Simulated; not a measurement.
Input and command of a calculation (plane waves; scalar-relativistic PAW potentials unless the input names others):

```yaml
crystal:
  lattice:
    - [3.334879892, 0.0, 0.0]
    - [-1.667439946, 2.888090705, 0.0]
    - [0.0, 0.0, 7.2130131442]
  atoms:
    - { symbol: Hf, position: [0.0, 0.0, 0.0] }
    - { symbol: S, position: [0.6666666667, 0.3333333333, 0.76395205] }
    - { symbol: S, position: [0.3333333333, 0.6666666667, 0.23604795] }
basis:
  ecutwfc: 420
kpoints:
  mp_grid: { grid: [12, 12, 6] }
hamiltonian:
  xc: pbe
  dispersion: d3bj
  hubbard: { sites: [{ species: Hf, l: d, u_eff: 20.0 }] }
scf:
  occupations: { method: gaussian, width: 0.05 }
  max_iter: 50
output:
  forces: true
  eigenvalues: true
  stress: true
```

```bash
dft run input.yaml --threads 1 --pin off --max-ram 2560MiB --backend cpu --events-out ev --progress --plain --runs-dir out
```

Abridged log:
```
Basis set: ecut = 420 eV, 1393 PW (Γ), exchange–correlation on 48×48×100 points (8 copies of the dense FFT grid, shifted against one another)
Bands: 23, of which v1, the nominal top of the filled ones, is band 19 counted from 1 (18 counted from 0)
Symmetry: 12 space group operations
k-points: 100 of 864
SCF iter   1: F=—  HF=-17514.142383 eV  |F-HF|=—  |Δ(HF+E_count)|=         —  Δρ=6.03e-2  dr2=3.00e0  ethr=3.10e-3  ⟨swp⟩=6.3  Hψ=10802  notcnv=0
SCF iter   2: F=—  HF=-17513.865129 eV  |F-HF|=—  |Δ(HF+E_count)|=   2.77e-1  Δρ=3.12e-2  dr2=6.89e-1  ethr=3.10e-3  ⟨swp⟩=2.3  Hψ=4293  notcnv=0
SCF iter   3: F=—  HF=-17514.196540 eV  |F-HF|=—  |Δ(HF+E_count)|=   3.31e-1  Δρ=7.98e-3  dr2=5.14e-2  ethr=1.81e-3  ⟨swp⟩=4.0  Hψ=6513  notcnv=0
SCF iter   4: F=—  HF=-17514.302816 eV  |F-HF|=—  |Δ(HF+E_count)|=   1.06e-1  Δρ=5.09e-3  dr2=2.31e-2  ethr=1.35e-4  ⟨swp⟩=4.1  Hψ=5235  notcnv=0
SCF iter   5: F=—  HF=-17514.352632 eV  |F-HF|=—  |Δ(HF+E_count)|=   4.98e-2  Δρ=3.85e-3  dr2=5.05e-3  ethr=6.09e-5  ⟨swp⟩=3.8  Hψ=5929  notcnv=0
SCF iter   6: F=—  HF=-17514.342282 eV  |F-HF|=—  |Δ(HF+E_count)|=   1.03e-2  Δρ=8.55e-4  dr2=9.94e-4  ethr=1.33e-5  ⟨swp⟩=3.0  Hψ=5503  notcnv=0
SCF iter   7: F=—  HF=-17514.341973 eV  |F-HF|=—  |Δ(HF+E_count)|=   3.09e-4  Δρ=2.82e-4  dr2=7.43e-5  ethr=2.62e-6  ⟨swp⟩=2.0  Hψ=4213  notcnv=0
SCF iter   8: F=—  HF=-17514.341965 eV  |F-HF|=—  |Δ(HF+E_count)|=   7.69e-6  Δρ=8.22e-5  dr2=6.57e-6  ethr=1.96e-7  ⟨swp⟩=2.1  Hψ=3806  notcnv=0
SCF iter   9: F=—  HF=-17514.341969 eV  |F-HF|=—  |Δ(HF+E_count)|=   3.19e-6  Δρ=1.60e-5  dr2=1.60e-7  ethr=1.73e-8  ⟨swp⟩=2.8  Hψ=4346  notcnv=0
SCF iter  10: F=-17514.341969 eV  HF=-17514.341969 eV  |F-HF|=2.27e-8  |Δ(HF+E_count)|=   2.10e-7  Δρ=5.15e-6  dr2=1.28e-8  ethr=2.63e-10  ⟨swp⟩=7.8  Hψ=11897  notcnv=0
SCF 1 converged in 10 iterations: F = -17514.341969 eV  dr2 = 1.28e-8
SCF converged after 10 iterations
Free energy (F): -17514.341969 eV
Harris-Foulkes:  -17514.341969 eV  (|F-HF|=2.27e-8)
Internal energy: -17514.341969 eV  (E = F + TS)
E sigma→0 (E₀):  -17514.341969 eV
Fermi energy:    11.178792 eV
  E_disp       = -0.948458  (pairwise vdW)
--- Forces (eV/Å), atoms counted from 1 ---
  atom   1  Hf     0.00000000     0.00000000     0.00000000
  atom   2  S      0.00000000     0.00000000     0.16260086
  atom   3  S      0.00000000     0.00000000    -0.16260086
--- Stress (GPa, compression-positive) ---
       38.474443       0.000000       0.000000
        0.000000      38.474443       0.000000
        0.000000       0.000000      -3.092260
  P = ⅓ Tr σ = 24.6189 GPa (246.189 kbar)
Occupation matrices written to <dir>
```

**Question.** What is wrong with this input?

**Answer.** The fault is an enormous or negative U (hamiltonian.hubbard: not typed → {"sites": [{"species": "Hf", "l": "d", "u_eff": 20.0}]}, the first being the value of the sound run). Setting it back cures it. The run converged all the same, with an energy at zero smearing 5.3 eV/atom above the reference's (the Hamiltonian itself differs), pressure 24.62 GPa, largest force 0.163 eV/Å, gap on the mesh 2.81 eV, so convergence alone doesn't show that an input is right. A reference run from the same start on usual settings converged with pressure 0.59 GPa, largest force 1.510 eV/Å, no gap on the mesh.

Time: 14 s on 1 thread of AMD EPYC 7R43 64-Core Processor (Zen 3), with other jobs on the host, peak memory 0.56 GiB.